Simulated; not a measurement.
Ca₂Ga₂SiO₇, one structure, two calculations

Cell: a Materials Project structure (computed, not necessarily an observed phase), taken as it stands.

```
Ca Ga Si O
1.0
     5.16851    0.00000    0.00000
     0.00000    7.89357    0.00000
    -0.01689    0.00000    7.91850
Ca Ga Si O
4 4 2 14
Direct
  0.51682 0.34294 0.92275
  0.48318 0.84294 0.07725
  0.51436 0.66417 0.60240
  0.48564 0.16417 0.39760
  0.00017 0.50153 0.25114
  0.99983 0.00153 0.74886
  0.96510 0.14300 0.10703
  0.03490 0.64300 0.89297
  0.94605 0.85708 0.39403
  0.05395 0.35708 0.60597
  0.19257 0.48885 0.74228
  0.80743 0.98885 0.25772
  0.19812 0.40585 0.42429
  0.80188 0.90585 0.57571
  0.21753 0.58693 0.08902
  0.78247 0.08693 0.91098
  0.78099 0.33750 0.16926
  0.21901 0.83750 0.83074
  0.80463 0.67308 0.34973
  0.19537 0.17308 0.65027
  0.31261 0.13951 0.11524
  0.68739 0.63951 0.88476
  0.25777 0.85956 0.39556
  0.74223 0.35956 0.60444
```

Atoms are numbered from 1 in the order listed; like atoms form one site, named after its first atom.

First run. Method: Kohn–Sham DFT, PBE, plane waves and PAW, scalar-relativistic, 420 eV cutoff, Γ-centred 5×3×3 k-points, Fermi–Dirac smearing 0.02 eV.

| site | atom | V_zz (10²¹ V/m²) | η |
| --- | --- | --- | --- |
| Ca1 | 1 | -3.38 | 0.32 |
| Ca3 | 3 | -2.72 | 0.45 |
| Ga5 | 5 | 3.96 | 0.69 |
| Ga7 | 7 | -8.33 | 0.53 |
| Si | 9 | -2.98 | 0.04 |
| O11 | 11 | 5.32 | 0.57 |
| O13 | 13 | 5.58 | 0.78 |
| O15 | 15 | -5.72 | 0.82 |
| O17 | 17 | -5.54 | 0.86 |
| O19 | 19 | 5.63 | 0.85 |
| O21 | 21 | 7.19 | 0.10 |
| O23 | 23 | 4.25 | 0.23 |

Second run. The same atoms and settings, except that the functional is r2SCAN and the cutoff is 500 eV.

Question: What does the second run give?

Answer: 

| site | atom | V_zz | η | change of V_zz |
| --- | --- | --- | --- | --- |
| Ca1 | 1 | -3.49 | 0.32 | -0.11 |
| Ca3 | 3 | -2.81 | 0.44 | -0.09 |
| Ga5 | 5 | 4.00 | 0.71 | +0.04 |
| Ga7 | 7 | -8.69 | 0.51 | -0.36 |
| Si | 9 | -3.06 | 0.03 | -0.08 |
| O11 | 11 | 5.16 | 0.57 | -0.16 |
| O13 | 13 | 5.40 | 0.79 | -0.18 |
| O15 | 15 | -5.56 | 0.79 | +0.16 |
| O17 | 17 | -5.40 | 0.83 | +0.14 |
| O19 | 19 | 5.42 | 0.86 | -0.21 |
| O21 | 21 | 7.13 | 0.09 | -0.06 |
| O23 | 23 | 4.19 | 0.23 | -0.06 |

The largest change of V_zz is on Ga7, from -8.33 to -8.69. In per cent, |V_zz| changes by +3 on Ca, +1 to +4 on Ga, +3 on Si, -4 to -1 on O (all sites that start above 0.5).

For the second run: At this cell the principal stresses reach 5 GPa in size with r2SCAN, which can matter for small gradients. The largest force is 0.5 eV/Å, so the atoms aren't at the calculated equilibrium and relaxing them would move these values.

Timing: of two timed runs behind this (inputs of 24 atoms), the shorter needed 1.7 min of wall time and the longer 2.4 min, on one thread of AMD EPYC 7R13 (Zen 3). Launch command: `dft run input.yaml --threads 1 --pin off --max-ram 2560MiB --backend cpu --events-out ev --progress --plain --runs-dir out`. The hosts were shared, so the times are rough. The program was a development build.
